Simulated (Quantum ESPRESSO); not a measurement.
Crystal: AlAs.

```
As Al
1.0
     0.00000    2.83040    2.83040
     2.83040    0.00000    2.83040
     2.83040    2.83040    0.00000
As Al
1 1
Direct
  0.75000 0.75000 0.75000
  0.00000 0.00000 0.00000
```

```yaml
Program: Quantum ESPRESSO 7.5
Task: phonon dispersion
Functional: PBEsol
Potentials_or_basis: PseudoDojo 0.4.1 SR PBEsol standard
Cutoff: 1143 eV
Density_cutoff: 4572 eV
k_mesh: 4 × 4 × 4, shifted
Occupations: fermi-dirac, width 0.05 eV
Spin: no spin polarisation
Mixing_beta: 0.5
Most_SCF_iterations: 120
SCF_threshold: 4e-10 Ry
q_mesh: 2 × 2 × 2
```

The cell and the atoms were relaxed first, to 22.84 Å³/atom (a = 4.012 Å, b = 4.012 Å, c = 4.012 Å, α = 60.00°, β = 60.00°, γ = 60.00°), and the response was taken there.

The first run showed a gap, so the response started from a second, tighter run with fixed occupations.

Task: Is this structure dynamically stable at this level, and how far does the spectrum reach?

Result: Yes, as far as this q mesh shows: no mode on the path is imaginary. The highest frequency is 388 cm⁻¹.

Phonon frequencies at the corners of the path (cm⁻¹, interpolated; i marks imaginary ones):
```
point              frequencies
    Γ        0 0 0 354 354 388
    X    93 93 210 327 327 383
    W  113 129 199 329 337 364
    K   87 137 200 331 333 369
    L    70 70 207 344 344 362
    U   87 137 200 331 333 369
```

Harmonic thermodynamics per atom at this volume (zero-point energy 43.4 meV, Debye temperature from the second moment 489 K):
| T (K) | free energy (meV) | entropy (k_B) | heat capacity Cv (k_B) |
| --- | --- | --- | --- |
| 50 | 43.0 | 0.37 | 0.70 |
| 100 | 39.8 | 1.09 | 1.42 |
| 200 | 24.6 | 2.39 | 2.31 |
| 298.15 | -0.1 | 3.39 | 2.64 |
| 500 | -72.4 | 4.82 | 2.86 |
| 800 | -216.0 | 6.19 | 2.94 |

Phonon states per cell in windows of 20 cm⁻¹ (negative: imaginary):
```
from (cm⁻¹)  total    As    Al
          0   0.00  0.00  0.00
         20   0.04  0.03  0.01
         40   0.15  0.11  0.04
         60   0.52  0.39  0.13
         80   0.70  0.52  0.18
        100   0.37  0.28  0.08
        120   0.34  0.27  0.07
        140   0.08  0.06  0.01
        160   0.15  0.13  0.02
        180   0.56  0.53  0.03
        200   0.12  0.11  0.00
        220   0.00  0.00  0.00
        240   0.00  0.00  0.00
        260   0.00  0.00  0.00
        280   0.00  0.00  0.00
        300   0.00  0.00  0.00
        320   0.90  0.19  0.71
        340   1.08  0.25  0.83
        360   0.86  0.10  0.76
        380   0.15  0.02  0.12
```

A q mesh this small can miss soft modes between its points.

Caveat: the k mesh is coarse; the q mesh is small, so phonon branches between its points and thermal values are rough.

The Quantum ESPRESSO run behind this took 11 min on one thread of Intel Xeon Platinum 8488C (Sapphire Rapids). The host was shared with other jobs, which can slow a run.
